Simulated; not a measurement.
ZrPRu:

```
Ru Zr P
1.0
     6.45438    0.00000    0.00000
    -3.22719    5.58966    0.00000
     0.00000    0.00000    3.80105
Ru Zr P
3 3 3
Direct
  0.00000 0.24439 0.50000
  0.24439 0.00000 0.50000
  0.75561 0.75561 0.50000
  0.00000 0.58407 0.00000
  0.58407 0.00000 0.00000
  0.41593 0.41593 0.00000
  0.00000 0.00000 0.00000
  0.33333 0.66667 0.50000
  0.66667 0.33333 0.50000
```

The cell is a database's computed one.

| Property | Result |
| --- | --- |
| Program | unnamed code |
| Task | relaxation of cell and atoms |
| Functional | LDA |
| Potentials or basis | built-in PAW |
| Cutoff | 420 eV (not typed: the program's choice for these potentials) |
| k mesh | 5 × 5 × 7 |
| Occupations | fermi-dirac, width 0.05 eV |
| Spin | no spin polarisation |

At the start: volume 15.24 Å³/atom.

**Question.** Where does the relaxation end?

**Answer.** It ends after 7 steps and the volume is 14.66 Å³/atom (-3.8 %); space group P-62m (No. 189, to 0.05 Å).

Step by step:
```
step  energy change (eV)  largest force (eV/Å)  volume (Å³)
   1              0.0000                0.0996       137.13
   2             -0.0177                0.0938       127.29
   3             -0.1453                0.0464       132.22
   4             -0.1457                0.0960       131.93
   5             -0.1463                0.0106       131.91
   6             -0.1464                0.0008       131.91
   7             -0.1451                0.0009       131.91
```

Final structure:
```yaml
crystal:
  lattice:
    - [6.37340, 0.00000, 0.00000]
    - [-3.18670, 5.51952, 0.00000]
    - [0.00000, 0.00000, 3.74980]
  atoms:
    - { symbol: Ru, position: [0.00000, 0.24424, 0.50000] }
    - { symbol: Ru, position: [0.24424, 0.00000, 0.50000] }
    - { symbol: Ru, position: [0.75576, 0.75576, 0.50000] }
    - { symbol: Zr, position: [0.00000, 0.58400, 0.00000] }
    - { symbol: Zr, position: [0.58400, 0.00000, 0.00000] }
    - { symbol: Zr, position: [0.41600, 0.41600, 0.00000] }
    - { symbol: P, position: [0.00000, 0.00000, 0.00000] }
    - { symbol: P, position: [0.33333, 0.66667, 0.50000] }
    - { symbol: P, position: [0.66667, 0.33333, 0.50000] }
```

Caveat: the plane-wave basis is chosen anew once the cell has moved, so the energies of steps on either side of that aren't comparable; the PAW data sets come from PBE, with cores solved anew for the run's functional, which leaves a small shift of forces and pressure.

The LDA cell relaxation behind this (9 atoms in its input) took 59 s (wall time) on 4 threads of Intel Xeon at 2.5 GHz (Skylake/Cascade Lake), with a peak memory of 0.6 GiB. Launch command: `dft run input.yaml --threads 4 --pin off --max-ram 11264MiB --backend cpu --events-out ev --progress --plain --runs-dir out`. The host was shared with other jobs. The program was a development build.
